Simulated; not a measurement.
# TlCrTe2: how the settings move a single-point run

How sensitive is a single-point run of TlCrTe2 to its settings? A reference run comes first, then one run with altered input.

Program: an electronic-structure code. Level of theory: reference: DFT, PBE, all-electron LAPW, scalar-relativistic. These are calculated values, not measurements.

### 1 The system as given

It takes space group P-3m1 (No. 164, trigonal). Conventional cell: a = 4.110 Å, b = 4.110 Å, c = 7.949 Å, α = 90.00°, β = 90.00°, γ = 120.00°. Cr (site symmetry -3m) is surrounded by 6 Te at 2.78 Å. Around Tl (site symmetry -3m) lie 6 Te at 3.46 Å and 2 Cr at 3.97 Å. Around Te (site symmetry 3m) lie 3 Cr at 2.78 Å and 3 Tl at 3.46 Å.

As a file:

```xyz
4
Lattice="4.1098 0.0000 0.0000 -2.0549 3.5592 0.0000 0.0000 0.0000 7.9489" Properties=species:S:1:pos:R:3 pbc="T T T"
Cr    0.0000    0.0000    3.9744
Tl    0.0000    0.0000    0.0000
Te    2.0549    1.1864    5.4315
Te    0.0000    2.3728    2.5174
```

### 2 Baseline

File input.yaml:

```yaml
crystal:
  lattice:
    - [4.1098329924, 0.0, 0.0]
    - [-2.0549164962, 3.5592197767, 0.0]
    - [0.0, 0.0, 7.94888338]
  atoms:
    - { symbol: Cr, position: [0.0, 0.0, 0.5], spin: 3.35 }
    - { symbol: Tl, position: [0.0, 0.0, 0.0] }
    - { symbol: Te, position: [0.6666666667, 0.3333333333, 0.68330262] }
    - { symbol: Te, position: [0.3333333333, 0.6666666667, 0.31669738] }
magnetization:
  spin_polarized: true
  initial_magnetization: 3.35
  spin_locking: { lock_magnetization: hard }
kpoints:
  mp_grid: { grid: [8, 8, 4] }
scf:
  occupations: { method: fermi_dirac, width: 0.1 }
  lower_state_search: "off"
hamiltonian:
  xc: pbe
  pseudopotentials: { kind: all_electron, lapw: { basis_error: 0.001 } }
output:
  forces: true
  stress: true
  eigenvalues: false
```

The run is started by

```
$ dft run input.yaml --threads 2 --pin off --max-ram 6144MiB --backend cpu --events-out ev --progress --plain --runs-dir out
```

The main lines of its log:

```text
[...]
Basis set: ecut = 241.34919728344465 eV, 1005 PW (Γ), exchange–correlation at level 2
[...]
Magnetic group: BNS 164.85 (UNI 1315), of the structure as read, at distance tolerance 4.9e-5 Å
k-points: 35 of 256
[...]
SCF iter   1: F=—  HF=-949142.755901 eV  |F-HF|=—  |Δ(HF+E_count)|=         —  Δρ=1.67e-2 (↑1.67e-2 ↓1.65e-2)  dr2=2.32e0  dr2_m=9.15e-3  M=3.350 μB ∫|m|=3.487 μB  β_m=0.30  ethr=2.39e-3  ⟨swp⟩=2.0  Hψ=26682  notcnv=0
preconditioner: auto → Kerker (q_TF=auto, 2.647 Å⁻¹)  [metal: Δε(μ)=0.039 eV  Ē_g=11.845 eV  σ=0.100 eV  W_gap=0.10  n_scr=36 (ndim 8)  ℏωp=19.2 eV  f_vac=0.072  D(μ)=1.50/eV (n_scr^D=2)]
[...]
SCF iter   2: F=—  HF=-949142.307458 eV  |F-HF|=—  |Δ(HF+E_count)|=   4.48e-1  Δρ=1.67e-2 (↑1.67e-2 ↓7.95e-3)  dr2=3.64e0  dr2_m=4.52e-2  M=3.350 μB ∫|m|=3.731 μB  β_m=0.23  ethr=2.39e-3  ⟨swp⟩=2.6  Hψ=13271  notcnv=0
[...]
SCF iter  14: F=—  HF=-949141.720309 eV  |F-HF|=—  |Δ(HF+E_count)|=   5.49e-8  Δρ=3.56e-6 (↑3.56e-6 ↓3.24e-6)  dr2=1.09e-7  dr2_m=4.81e-10  M=3.350 μB ∫|m|=3.786 μB  β_m=0.85  ethr=3.23e-10  ⟨swp⟩=3.0  Hψ=12536  notcnv=0
SCF iter  15: F=-949141.720309 eV  HF=-949141.720309 eV  |F-HF|=6.54e-8  |Δ(HF+E_count)|=   5.36e-8  Δρ=2.56e-6 (↑2.56e-6 ↓1.99e-6)  dr2=6.32e-8  dr2_m=2.49e-10  M=3.350 μB ∫|m|=3.786 μB  ethr=1.12e-10  ⟨swp⟩=3.0  Hψ=12664  notcnv=0
[...]
SCF converged after 15 iterations
[...]
Magnetization: 3.3500 μB (50.1750 up, 46.8250 down)
[...]
Free energy (F): -949141.720309 eV
[...]
E sigma→0 (E₀):  -949141.697278 eV
[...]
Fermi energy:    11.819931 (↑ 12.168361, ↓ 11.471502) eV
[...]
  P = ⅓ Tr σ = -0.0368 GPa (-0.368 kbar)
[...]
```

It took 56 s on 2 threads of Arm Neoverse V2, shared host; peak memory 0.86 GiB.

### 3 Changing settings: occupations.method gaussian, occupations.width 0.01

input.yaml: that of step 2 with these lines changed.

```diff
@@ -17,3 +17,3 @@
 scf:
-  occupations: { method: fermi_dirac, width: 0.1 }
+  occupations: { method: gaussian, width: 0.01 }
   lower_state_search: "off"
```

The run is started by

```
$ dft run input.yaml --threads 2 --pin off --max-ram 6144MiB --backend cpu --events-out ev --progress --plain --runs-dir out
```

The log of the run:

```text
settings of this run that can trade accuracy for cost: output.eigenvalues: false. Do not mix this run's numbers with those of runs without the same settings; the input reference describes each key
LAPW: plane waves up to 7.959 Å⁻¹, error target 1.0e-3 eV per atom; small_component_spin mean_spin; Cr in spheres of 1.368 Å, 14 of its electrons in bands, Dirac shells []; Te in spheres of 1.416 Å, 24 of its electrons in bands, Dirac shells []; Tl in spheres of 1.463 Å, 35 of its electrons in bands, Dirac shells []
Engine: dft
Pseudopotentials: kind: all_electron
Pseudopotential: Cr, LAPW, valence charge 14, Koelling and Harmon's equation, gaussian nucleus
Pseudopotential: Tl, LAPW, valence charge 35, Koelling and Harmon's equation, gaussian nucleus
Pseudopotential: Te, LAPW, valence charge 24, Koelling and Harmon's equation, gaussian nucleus
Functional definition: PBE
  parameter kappa = 0.804
  parameter beta = 0.06672455060314922
  exchange = pbe_x(kappa = kappa, mu = beta*pi^2/3)
  correlation = pbe_c(beta = beta)
Crystal: 4 atoms, lattice volume = 116.275 Å³
Basis set: ecut = 241.34919728344465 eV, 1005 PW (Γ), exchange–correlation at level 2
Bands: 61, of which v1, the nominal top of the filled ones, is band 49 counted from 1 (48 counted from 0)
Symmetry: 12 space group operations
Space group: P-3m1 (ITA 164), of the structure as read, at distance tolerance 4.9e-5 Å
Magnetic group: BNS 164.85 (UNI 1315), of the structure as read, at distance tolerance 4.9e-5 Å
k-points: 35 of 256
Non-local potential: Cr, projectors of the file, none
Non-local potential: Tl, projectors of the file, none
Non-local potential: Te, projectors of the file, none
Initial density: superposition of atomic densities (chi_scale 0.1, normalization cell)
Starting moments: Σ|m| = 3.35 μB on 1 of 4 sites
Initial wavefunctions: plane waves of lowest kinetic energy (no species holds an atomic orbital)
Functional: x = pbe(κ = 0.804, μ = 0.2195149727645171), c = pbe(β = 0.06672455060314922)
iter 1 solved again at ethr=2.37e-3 eV; its pass at ethr=1.00e-1 eV (dr2=2.30e0 eV) is discarded
SCF iter   1: F=—  HF=-949142.729196 eV  |F-HF|=—  |Δ(HF+E_count)|=         —  Δρ=1.67e-2 (↑1.67e-2 ↓1.65e-2)  dr2=2.31e0  dr2_m=9.40e-3  M=3.350 μB ∫|m|=3.497 μB  β_m=0.30  ethr=2.37e-3  ⟨swp⟩=2.0  Hψ=26682  notcnv=0
preconditioner: auto → Kerker (q_TF=auto, 2.647 Å⁻¹)  [metal: Δε(μ)=0.008 eV  Ē_g=11.843 eV  σ=0.010 eV  W_gap=0.44  n_scr=36 (ndim 8)  ℏωp=19.2 eV  f_vac=0.072  D(μ)=7.90/eV (n_scr^D=80)]
spin=Collinear: Kerker preconditioning applied to the charge; magnetization (m = ρ↑ − ρ↓) channel mixes plain (no charge-response kernel on spin).
SCF iter   2: F=—  HF=-949142.276315 eV  |F-HF|=—  |Δ(HF+E_count)|=   4.53e-1  Δρ=1.67e-2 (↑1.67e-2 ↓7.91e-3)  dr2=3.60e0  dr2_m=4.61e-2  M=3.350 μB ∫|m|=3.744 μB  β_m=0.23  ethr=2.37e-3  ⟨swp⟩=3.0  Hψ=13495  notcnv=0
preconditioner: auto → Resta (q_TF=auto, 2.647 Å⁻¹)  ε∞=4.0  [insulator: Δε(μ)=0.054 eV  Ē_g=10.990 eV  σ=0.010 eV  W_gap=0.64  n_scr=36 (ndim 8)  ℏωp=19.2 eV  f_vac=0.076  D(μ)=3.90/eV (n_scr^D=36)  ε∞_Penn≈4.0]
spin=Collinear: Resta preconditioning applied to the charge; magnetization (m = ρ↑ − ρ↓) channel mixes plain (no charge-response kernel on spin).
SCF iter   3: F=—  HF=-949141.696964 eV  |F-HF|=—  |Δ(HF+E_count)|=   5.79e-1  Δρ=8.71e-3 (↑5.21e-3 ↓8.71e-3)  dr2=5.39e-1  dr2_m=1.74e-2  M=3.350 μB ∫|m|=3.688 μB  β_m=0.30  ethr=2.37e-3  ⟨swp⟩=2.0  Hψ=11972  notcnv=0
SCF iter   4: F=—  HF=-949141.706194 eV  |F-HF|=—  |Δ(HF+E_count)|=   9.23e-3  Δρ=5.11e-3 (↑5.11e-3 ↓4.22e-3)  dr2=3.55e-1  dr2_m=9.14e-3  M=3.350 μB ∫|m|=3.786 μB  β_m=0.62  ethr=5.56e-4  ⟨swp⟩=2.1  Hψ=12949  notcnv=0
iter 5 solved again at ethr=5.20e-6 eV; its pass at ethr=3.66e-4 eV (dr2=5.05e-3 eV) is discarded
SCF iter   5: F=—  HF=-949141.688996 eV  |F-HF|=—  |Δ(HF+E_count)|=   1.72e-2  Δρ=1.07e-3 (↑1.07e-3 ↓7.38e-4)  dr2=5.03e-3  dr2_m=4.41e-4  M=3.350 μB ∫|m|=3.821 μB  β_m=0.81  ethr=5.20e-6  ⟨swp⟩=2.0  Hψ=22112  notcnv=0
SCF iter   6: F=—  HF=-949141.696465 eV  |F-HF|=—  |Δ(HF+E_count)|=         —  Δρ=6.13e-4 (↑6.13e-4 ↓3.80e-4)  dr2=1.58e-3  dr2_m=7.23e-5  M=3.350 μB ∫|m|=3.804 μB  β_m=0.79  ethr=5.18e-6  ⟨swp⟩=2.2  Hψ=13106  notcnv=0
the basis was enlarged: its passes take 1.1 MiB over the memory plan, 2 of 2 planned eigensolver slots
SCF iter   7: F=—  HF=-949141.696381 eV  |F-HF|=—  |Δ(HF+E_count)|=   8.45e-5  Δρ=2.79e-4 (↑1.23e-4 ↓2.79e-4)  dr2=2.73e-4  dr2_m=2.21e-5  M=3.350 μB ∫|m|=3.804 μB  β_m=0.73  ethr=1.63e-6  ⟨swp⟩=2.4  Hψ=13047  notcnv=0
SCF iter   8: F=—  HF=-949141.696376 eV  |F-HF|=—  |Δ(HF+E_count)|=   5.02e-6  Δρ=2.05e-4 (↑8.78e-5 ↓2.05e-4)  dr2=2.23e-4  dr2_m=5.87e-6  M=3.350 μB ∫|m|=3.799 μB  β_m=0.71  ethr=2.82e-7  ⟨swp⟩=2.7  Hψ=12268  notcnv=0
SCF iter   9: F=—  HF=-949141.696324 eV  |F-HF|=—  |Δ(HF+E_count)|=   5.15e-5  Δρ=9.25e-5 (↑3.78e-5 ↓9.25e-5)  dr2=3.09e-5  dr2_m=2.36e-6  M=3.350 μB ∫|m|=3.795 μB  β_m=0.82  ethr=2.30e-7  ⟨swp⟩=2.0  Hψ=12213  notcnv=0
SCF iter  10: F=—  HF=-949141.696328 eV  |F-HF|=—  |Δ(HF+E_count)|=   3.75e-6  Δρ=1.15e-5 (↑8.76e-6 ↓1.15e-5)  dr2=7.17e-7  dr2_m=3.46e-8  M=3.350 μB ∫|m|=3.793 μB  β_m=0.84  ethr=3.18e-8  ⟨swp⟩=3.0  Hψ=12390  notcnv=0
SCF iter  11: F=—  HF=-949141.696328 eV  |F-HF|=—  |Δ(HF+E_count)|=   2.70e-7  Δρ=3.03e-6 (↑3.03e-6 ↓2.54e-6)  dr2=6.70e-8  dr2_m=5.80e-10  M=3.350 μB ∫|m|=3.792 μB  β_m=0.83  ethr=7.39e-10  ⟨swp⟩=3.0  Hψ=12614  notcnv=0
SCF iter  12: F=-949141.696328 eV  HF=-949141.696328 eV  |F-HF|=6.17e-9  |Δ(HF+E_count)|=   9.20e-9  Δρ=1.38e-6 (↑1.38e-6 ↓1.16e-6)  dr2=1.21e-8  dr2_m=1.78e-10  M=3.350 μB ∫|m|=3.792 μB  ethr=6.91e-11  ⟨swp⟩=3.0  Hψ=12372  notcnv=0
SCF 1 converged in 12 iterations: F = -949141.696328 eV  dr2 = 1.21e-8
SCF converged after 12 iterations
Stability checked in part: among states of this total moment the steps that led to this state did not find it unstable. No probe was made; neither looks for a lower state of another moment (fixed_total_moment; see scf.lower_state_search)
Magnetization: 3.3500 μB (50.1750 up, 46.8250 down)
Absolute magnetization: 3.7923 μB (∫|ρ↑−ρ↓|)
Spin contamination: 0.1447 ħ² per cell (⟨S²⟩ above its minimum at these occupations)
Per-site moments (μB) at R_I (Å): [(3.26682367502082, 1.3681768841177882), (0.017377238723256028, 1.4633000834374372), (-0.0690852022142252, 1.4162871989680477), (-0.0690852022142252, 1.4162871989680477)]
Free energy (F): -949141.696328 eV
Harris-Foulkes:  -949141.696328 eV  (|F-HF|=6.17e-9)
Internal energy: -949141.696027 eV  (E = F + TS)
E sigma→0 (E₀):  -949141.696178 eV
Entropy (-TS):   -0.000301 eV (-0.075 meV/atom)
Fermi energy:    11.799137 (↑ 12.156480, ↓ 11.441793) eV
--- Per-component energies (eV) ---
  E_band       = -4354.423849
  E_kinetic    = 1051983.915052
  E_xc         = -21269.162429
  E_electrostatic = -1979856.448651  (all electrons and nuclei)
  E_smearing   = -0.000301  (= −TS)
  E_closure    = 0.000000  (closes the sum)
  E_atoms      = -949122.716664  (free atoms, spherical and without spin; not in F)
  Σ components = -949141.696328   (vs F -949141.696328, Δ=0.00e0)
  Basis errors (estimates in eV, not in F): energy 4.5e-4 per atom: plane waves 4.1e-4 (2.2e-4 summed), levels above the bands 0.0e0, relativity 7.6e-8, radial functions 4.8e-5, core shells 7.7e-7; eigenvalues (radial functions only) 1.2e-5; not estimated: angular momenta, meshes, grids; target (lapw.basis_error) 1.0e-3; muffin-tin radii Cr 1.368 Å, Te 1.416 Å, Tl 1.463 Å
--- Forces (eV/Å), atoms counted from 1 ---
  atom   1  Cr     0.00000000     0.00000000     0.00000000
  atom   2  Tl    -0.00000000    -0.00000000     0.00000000
  atom   3  Te    -0.00000000     0.00000000    -0.14234020
  atom   4  Te     0.00000000    -0.00000000     0.14234020
  max |Σ_I F_I| component: 4.63e-18 eV/Å
--- Stress (GPa, compression-positive) ---
        0.022426       0.000000       0.000000
        0.000000       0.022426      -0.000000
        0.000000       0.000000      -0.225460
  P = ⅓ Tr σ = -0.0602 GPa (-0.602 kbar)
settings of this run that can trade accuracy for cost: output.eigenvalues: false. Do not mix this run's numbers with those of runs without the same settings; the input reference describes each key
```

Run time: 49 s. Hardware: 2 threads of Arm Neoverse V2, shared host; peak memory 0.87 GiB.

Changing the smearing leaves the energy as it was (+0.3 meV/atom). Cost: 12 SCF cycles against 15.

### 4 Side by side

| run | ending | energy change | pressure (GPa) | abs. moment (μB) | force (eV/Å) | cycles | time |
| --- | --- | --- | --- | --- | --- | --- | --- |
| reference | converged | 0 | 0.0 | 3.79 | 0.13 | 15 | 56 s |
| 1: occupations.method gaussian, occupations.width 0.01 | converged | +0.3 meV/atom (σ→0) | -0.1 | 3.79 | 0.14 | 12 | 49 s |

Residual by cycle in the longest SCF loop of each run; runs are numbered as in the table. The quantity is the density residual dr2, in eV.

| cycle | reference | run 1 |
| --- | --- | --- |
| 1 | 2.32 | 2.31 |
| 2 | 3.64 | 3.6 |
| 4 | 1.08 | 0.355 |
| 5 | 0.278 | 0.00503 |
| 6 | 0.0306 | 0.00158 |
| 7 | 0.0173 | 2.7e-4 |
| 9 | 0.00266 | 3.1e-5 |
| 10 | 1.8e-4 | 7.2e-7 |
| 11 | 1.9e-5 | 6.7e-8 |
| 12 | 3.9e-6 | 1.2e-8 |
| 14 | 1.1e-7 | - |
| 15 | 6.3e-8 | - |

**Reading.** Changing the smearing leaves the energy as it was (+0.3 meV/atom). Cost: 12 SCF cycles against 15.
